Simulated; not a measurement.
The system is Ti2CN.

```
Ti N C
1.0
     1.51362    0.87389    4.95553
    -1.51362    0.87389    4.95553
     0.00000   -1.74778    4.95553
Ti N C
2 1 1
Direct
  0.25077 0.25077 0.25077
  0.74923 0.74923 0.74923
  0.50000 0.50000 0.50000
  0.00000 0.00000 0.00000
```

The cell comes from a database or a generator and needn't be the stable form of this composition.

Base run:

* Program: an electronic-structure code
* Functional: r2SCAN
* Potentials or basis: all-electron LAPW, scalar-relativistic
* Cutoff: 309 eV (chosen from the basis error)
* Basis error allowed: 0.002 eV/atom
* k mesh: 10 × 10 × 10
* Occupations: fermi-dirac, width 0.05 eV
* Spin: no spin polarisation

Its results: pressure -1.1 GPa.

The run is repeated on the same cell with these changes: functional from r2SCAN to PBEsol. What comes out?

Pressure -6.8 GPa.

Run times: of two timed runs behind this (inputs of 4 atoms), the shorter took 15 s of wall time and the longer 16 s, on 2 threads of Intel Xeon 6975P-C (Granite Rapids). The hosts were shared with other jobs. The program was a development build.
